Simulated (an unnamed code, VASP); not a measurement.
Given: the input of a run of VASP 6.6.1 on CuO.

The input INCAR:

```
PREC = Accurate
ENCUT = 520
EDIFF = 1E-6
ISMEAR = -1
SIGMA = 0.05
LREAL = False
LASPH = True
NELM = 80
ALGO = Normal
ISIF = 2
LWAVE = False
LCHARG = False
GGA = RP
NBANDS = 25
```

Contents of KPOINTS:

```
Automatic mesh
0
Gamma
  10 10 5
```

Contents of POSCAR:

```
CuO
1.0
    2.3446497600     -1.7133998200      0.0000000000
    2.3446497600      1.7133998200      0.0000000000
   -0.8605499100      0.0000000000      5.0594394800
Cu O
2 2
Direct
    0.0032000000      0.4968000000      0.0000000000
    0.4968000000      0.0032000000      0.5000000000
    0.5714000000      0.4056000000      0.2537000000
    0.4056000000      0.5714000000      0.7537000000
```

Potentials or basis: VASP PAW PBE potentials, release 64 (Cu, O).

Command:

```console
$ cat potpaw_PBE.64/Cu/POTCAR potpaw_PBE.64/O/POTCAR > POTCAR
$ mpirun -np 1 vasp_std > vasp.out
```

Question: Set up the same calculation for the unnamed code. Potentials there: unnamed-code PAW.

Answer: As run (the cutoff follows the program's own potentials):

File input.yaml:

```yaml
crystal:
  lattice:
    - [2.34464976, -1.71339982, 0.0]
    - [2.34464976, 1.71339982, 0.0]
    - [-0.86054991, 0.0, 5.05943948]
  atoms:
    - { symbol: Cu, position: [0.0032, 0.4968, 0.0] }
    - { symbol: Cu, position: [0.4968, 0.0032, 0.5] }
    - { symbol: O, position: [0.5714, 0.4056, 0.2537] }
    - { symbol: O, position: [0.4056, 0.5714, 0.7537] }
hamiltonian:
  xc: rpbe
  pseudopotentials: { kind: paw }
kpoints:
  mp_grid: { grid: [10, 10, 5] }
scf:
  occupations: { method: fermi_dirac, width: 0.05 }
output:
  forces: true
  stress: true
  eigenvalues: true
```

Potentials or basis: unnamed-code PAW.

Run with:

```console
$ dft run input.yaml --threads 2 --pin off --max-ram 5632MiB --backend cpu --events-out ev --progress --plain --runs-dir out
```

Both were run:

|  | VASP | unnamed code | unnamed code less VASP |
| --- | --- | --- | --- |
| gap on the k mesh at the Fermi level (eV) | none | none | - |
| pressure (GPa) | 12.1 | 11.3 | -0.78 |
| largest component of the traceless stress (GPa) | 2.30 | 2.21 | -0.096 |
| rms of the force components (eV/Å) | 0.450 | 0.440 | -0.0108 |

Atom by atom the forces differ by 0.023 eV/Å (rms over components). A gap of «none» marks a metal or a gap that the smearing closes. The two sets of potentials don't hold the same shells in valence.

Caveats: the run has no spin polarisation; semilocal functionals often make such compounds metallic where correlation or magnetic order opens a gap, which also shifts bond lengths; the PAW data sets were made with another functional, which shifts forces and pressure a little (VASP); the pressure holds a Pulay correction of +0.6 GPa for the finite cutoff (unnamed code); the PAW data sets come from PBE, with cores solved anew for the run's functional, which leaves a small shift of forces and pressure (unnamed code).

Run times:

|  | VASP | unnamed code |
| --- | --- | --- |
| wall time | not given | 8.6 s |
| run on | 1 core | 2 threads |
| processor | Intel Xeon 6975P-C (Granite Rapids) | Arm Neoverse V1 |
| launch command | `mpirun -np 1 vasp_std > vasp.out` | `dft run input.yaml --threads 2 --pin off --max-ram 5632MiB --backend cpu --events-out ev --progress --plain --runs-dir out` |

Each time is that of a single run on a shared host, so it is rough. A run may also have computed things that aren't shown. The unnamed code was a development build. These times show the scale of the cost.
